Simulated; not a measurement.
**FeBr2 (P-3m1)**

Computed with an electronic-structure code (plane waves, PAW): LDA+U, U = 5.0 eV, J = 0.7 eV (Liechtenstein form) on Fe d, fully localised double counting, collinear spin, scalar-relativistic, 420 eV, PAW set soft_2 (made for PBE), 6×6×3 mesh, Gaussian smearing of 0.05 eV.

```
Fe Br
1.0
     3.77200    0.00000    0.00000
    -1.88600    3.26665    0.00000
     0.00000    0.00000    6.22300
Fe Br
1 2
Direct
  0.00000 0.00000 0.00000
  0.33333 0.66667 0.25000
  0.66667 0.33333 0.75000
```

The structure is that of a cell as deposited in COD, unrelaxed.

Cell and atoms stay fixed. Atoms count from 1 in the text and from 0 in parts of the program's output.

Two runs on this cell converged from different starts. The ends of their outputs, energies left out (λ are the eigenvalues of a shell's occupation matrix):

Run A:

```
Magnetization: 4.0000 μB (17.0000 up, 13.0000 down)
Absolute magnetization: 4.0025 μB (∫|ρ↑−ρ↓|, with the PAW one-centre terms)
Per-site moments (μB) at R_I (Å): [(3.60060, 1.10401), (0.09539, 1.10401), (0.09539, 1.10401)]
Fermi energy:    5.454979 eV
--- Forces (eV/Å), atoms counted from 1 ---
  atom   1  Fe     0.00000000     0.00000000     0.00000000
  atom   2  Br     0.00000000    -0.10813841    -0.69426414
  atom   3  Br     0.00000000     0.10813841     0.69426414
--- Stress (GPa, compression-positive) ---
       -2.804883       0.000000       0.000000
        0.000000      -4.683945      -0.761044
        0.000000      -0.761046      -4.696888
  P = ⅓ Tr σ = -4.0619 GPa (-40.619 kbar)
--- Löwdin populations: 3 sites ---
  site symbol       q [e]    m [muB]
     0     Fe     14.9755     3.6760
     1     Br      7.4217     0.1549
     2     Br      7.4217     0.1549
--- Occupation matrices: 1 shell (run DFT+U table (all-electron-ortho-atomic); ε = 2.44e-3) ---
  Fe0 d_3D up     Tr n = 4.9914  λ = 0.997 0.998 0.998 0.999 0.999
  Fe0 d_3D dn     Tr n = 1.3243  λ = 0.025 0.026 0.098 0.187 0.989
```

Run B:

```
Magnetization: 4.0000 μB (17.0000 up, 13.0000 down)
Absolute magnetization: 4.0055 μB (∫|ρ↑−ρ↓|, with the PAW one-centre terms)
Per-site moments (μB) at R_I (Å): [(3.56752, 1.10401), (0.12014, 1.10401), (0.12014, 1.10401)]
Entropy (-TS):   -0.008087 eV (-2.696 meV/atom)
Fermi energy:    4.999670 eV
--- Forces (eV/Å), atoms counted from 1 ---
  atom   1  Fe     0.00000000     0.00000000     0.00000000
  atom   2  Br     0.00000000     0.00000000    -0.76127490
  atom   3  Br     0.00000000     0.00000000     0.76127490
--- Stress (GPa, compression-positive) ---
       -4.575073       0.000000       0.000000
        0.000000      -4.575073       0.000000
        0.000000       0.000000      -5.187994
  P = ⅓ Tr σ = -4.7794 GPa (-47.794 kbar)
--- Löwdin populations: 3 sites ---
  site symbol       q [e]    m [muB]
     0     Fe     15.0207     3.6203
     1     Br      7.3980     0.1881
     2     Br      7.3980     0.1881
--- Occupation matrices: 1 shell (run DFT+U table (all-electron-ortho-atomic); ε = 6.04e-3) ---
  Fe0 d_3D up     Tr n = 4.9916  λ = 0.998 0.998 0.999 0.999 0.999
  Fe0 d_3D dn     Tr n = 1.3749  λ = 0.026 0.101 0.101 0.573 0.573
```

Question: Which run lies higher in energy, by how much, and why?

Answer: Run B, by 216.2 meV/atom. Run B has no gap on the mesh (a metal), yet a whole-number cell moment of 4 μB, as a half-metal would have; run A has 6 d electrons in filled orbitals, 4 of them unpaired, the high-spin filling, a gap of 2.06 eV and a whole-number cell moment of 4 μB, as a collinear insulator must have. Run B kept 12 symmetry operations, run A 4. Run B spreads its shell electrons over partly filled bands where run A fills whole orbitals. The Hubbard term of the energy is 0.65 eV per cell in run A and 1.43 eV in run B. Of the difference of 0.65 eV per cell, the Hubbard term gives 0.78 eV and all other terms -0.13 eV, so the Hubbard term alone decides the order: the other terms favour run B. The other terms are taken on each state's own density, so they aren't the result of a run without U.

With one Fe ion in the cell, Fe moments can't oppose each other.

In the lower state the fixed cell carries a pressure of -4.1 GPa and forces up to 0.70 eV/Å; relaxing would change energies and could change the order of close states.

Run B started from: typed shells with each spin channel wholly full or empty (5+0 electrons), moments Fe1 5.00 μB, occupations held for 12 iterations. Run A started from: random orbitals: single harmonics, high spin, moments Fe1 4.00 μB, occupations held for 5 iterations. At this level the cell was started in 11 ways. Run A holds the lowest state found for this cell, which doesn't make it the ground state. For metallic states the mesh is coarse, so energy differences carry some meV/atom. U wasn't fitted or computed for this material, so the results show what this U gives and needn't match the real solid. A gap on the mesh alone may shrink between mesh points.

Timing: 11 timed runs behind this (inputs of 3 atoms) took 4.1 s to 1.8 min of wall time each (median 27 s), on 2 threads of Arm Neoverse V1. Launch command: `dft run input.yaml --threads 2 --pin off --max-ram 3072MiB --backend cpu --events-out ev --progress --plain --runs-dir out`. The hosts were shared, so the times are rough. The program was a development build.
